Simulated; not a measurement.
**SrIr₂: do energies and stresses tell the same story?**

Computed with an electronic-structure code, DFT PBE, scalar-relativistic, plane waves, PAW.

Cutoff 420 eV; k points 8×8×8 on the computed 6-atom cell (Γ-centred); Gaussian smearing, width 0.10 eV; no spin polarisation.

Relaxed cell: Fd-3m, a = 7.745 Å, b = 7.745 Å, c = 7.745 Å, α = 90.00°, β = 90.00°, γ = 90.00°, 6 atoms in the primitive cell. Whether it is the stable form of this composition wasn't checked.

Energies at zero smearing and pressures from the stress tensor, at volumes with shape and atoms relaxed:
| V (Å³/atom) | E − E(first) (meV/atom) | P (GPa) |
| --- | --- | --- |
| 17.038 | 0.00 | 25.67 |
| 17.618 | -77.69 | 17.49 |
| 18.199 | -128.17 | 10.62 |
| 18.780 | -155.81 | 4.85 |
| 19.361 | -164.24 | 0.00 |
| 19.942 | -156.55 | -4.07 |
| 20.522 | -135.32 | -7.49 |
| 21.297 | -89.69 | -11.19 |

Check P = −dE/dV between neighbouring volumes, and get the bulk modulus from the pressures alone.

With 1 eV/Å³ = 160.2 GPa:
| middle V (Å³/atom) | −ΔE/ΔV (GPa) | mean P (GPa) |
| --- | --- | --- |
| 17.328 | 21.430 | 21.583 |
| 17.909 | 13.926 | 14.058 |
| 18.490 | 7.624 | 7.737 |
| 19.070 | 2.326 | 2.427 |
| 19.651 | -2.122 | -2.034 |
| 20.232 | -5.857 | -5.778 |
| 20.910 | -9.440 | -9.338 |

The two differ by 0.15 GPa at most. The mean of two end pressures misses the average over a step by about ΔV² P″/12, up to 0.12 GPa here; with that taken off 0.04 GPa remains. The stress is the derivative of the free energy, not of the energy at zero smearing, and with free energies 0.00 GPa remains. Around V = 19.361 Å³/atom, the two neighbours give B = −V ΔP/ΔV = 19.361 × 8.92 / 1.162 = 148.7 GPa, against B0 = 147.9 GPa from the Birch–Murnaghan fit of the energies.

Spin–orbit coupling is left out, which can shift energies with elements as heavy as these.

Wall-clock times with 6 atoms in the input, where recorded: PBE single point (8 runs), 6.8 to 85 s each; PBE cell relaxation, 52 s. They ran on one thread (processor not recorded). This isn't a like-for-like benchmark. The program was a development build.
